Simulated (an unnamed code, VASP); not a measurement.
# Fe: VASP beside the unnamed code

```
Fe
1.0
     2.45763    0.00000    0.00000
    -1.22881    2.12837    0.00000
     0.00000    0.00000    3.89548
Fe
2
Cartesian
  1.2288 0.7095 2.9216
  0.0000 1.4189 0.9739
```

Alike in both runs: functional PBE; k mesh 12 × 12 × 6; occupations gaussian, width 0.1 eV; no spin polarisation.

The unnamed code relaxed the structure, and its values are those at the end. VASP's run is a single point on that final structure, the one shown.

|  | VASP | unnamed code |
| --- | --- | --- |
| version | VASP 6.6.1 | unnamed code |
| potentials or method | VASP PAW PBE potentials, release 64 (Fe) | scalar-relativistic, plane waves, PAW |
| plane-wave cutoff (eV) | 520 | 420 |
| valence electrons in the cell | 16 | 32 |

The unnamed code gave:

| Quantity | Value |
| --- | --- |
| gap on the k mesh at the Fermi level (eV) | none |
| pressure (GPa) | 0.2 |

Question: Estimate VASP's values.

Answer: gap on the k mesh at the Fermi level (eV): none; pressure (GPa): -0.5.

A gap of «none» marks a metal or a gap that the smearing closes. The two sets of potentials don't hold the same shells in valence.

Caveats: the run has no spin polarisation. Spin polarisation is off, so any magnetic state and its effect on volume and gap are missing.

Cost of the runs:

|  | VASP | unnamed code |
| --- | --- | --- |
| wall time | not given | 9.1 s |
| run on | 1 core | 1 thread |
| processor | Intel Xeon Platinum 8559C (Emerald Rapids) | Arm Neoverse V2 |
| launch command | `mpirun -np 1 vasp_std > vasp.out` | `dft run input.yaml --threads 1 --pin off --max-ram 2560MiB --backend cpu --events-out ev --progress --plain --runs-dir out` |

Each run was timed once on a host shared with other jobs, which can slow it. The unnamed code's time covers its whole relaxation, of 5 steps. The unnamed code was a development build.
